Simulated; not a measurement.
**YOF: the gap under strain, fitted and tested**

Plane-wave DFT, PBEsol, scalar-relativistic PAW potentials, cutoff 420 eV, no spin-orbit coupling; no spin polarisation. YOF in space group P4/nmm, which needn't be the usual phase of this composition. Strain along c alone; the other axes held, atoms relaxed (conventional cell); Kohn–Sham gaps sought over the whole zone.

```tsv
strain (%)	space group	gap (eV)
-3.0	P4/nmm	?
-2.0	P4/nmm	5.064
-1.0	P4/nmm	5.050
+0.0	P4/nmm	5.029
+1.0	P4/nmm	5.002
+2.0	P4/nmm	4.967
+3.0	P4/nmm	4.926
```

Problem. Fit the given gaps and predict the missing one.

Solution. Next to zero the slopes are -21 meV per % on the compressed side and -27 on the stretched side. No break shows at zero, so all given rows go into a parabola: E_g = 5.029 -0.0242 ε -0.00341 ε² eV (ε in %; scatter 0 meV). At -3.0 % this gives 5.071 eV; the run gave 5.073 eV, 2 meV away. The fit holds.

Cost: about 1.6 core-minutes for the runs cited, on Intel Xeon Processor @ 2.70GHz (shared hosts).